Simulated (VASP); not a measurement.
A run of VASP 6.6.1:

File INCAR:

```
SYSTEM = CsI
PREC = Accurate ; ENCUT = 520
EDIFF = 1E-6 ; ISMEAR = 0
SIGMA = 0.05 ; LREAL = .FALSE.
LASPH = .TRUE. ; NELM = 80
ALGO = Normal ; ISIF = 2
LWAVE = .FALSE. ; LCHARG = .TRUE.
GGA = PS ; LELF = .TRUE.
LVHAR = .TRUE. ; NBANDS = 15
```

Contents of KPOINTS:

```
regular mesh
0
G
  6 6 6
  0 0 0
```

Contents of POSCAR:

```
CsI
1.0
    4.2974292331      0.0000000000      0.0000000000
    0.0000000000      4.2974292331      0.0000000000
    0.0000000000      0.0000000000      5.1569150797
Cs I
1 1
Direct
    0.0000000000      0.0000000000      0.0000000000
    0.5000000000      0.5000000000      0.5000000000
```

Potentials or basis: VASP PAW PBE potentials, release 64 (Cs_sv, I).

The run is started by

```console
$ cat potpaw_PBE.64/Cs_sv/POTCAR potpaw_PBE.64/I/POTCAR > POTCAR
$ mpirun -np 1 vasp_std > vasp.out
```

Hardware: 1 thread of Intel(R) Xeon(R) 6975P-C (Granite Rapids) (shared host).

How long does it take, and how much memory?

Run time: 20 s on 1 thread of Intel(R) Xeon(R) 6975P-C (Granite Rapids), with other jobs on the host, peak memory 0.21 GiB. Counts: scf iterations 12, k points 40.
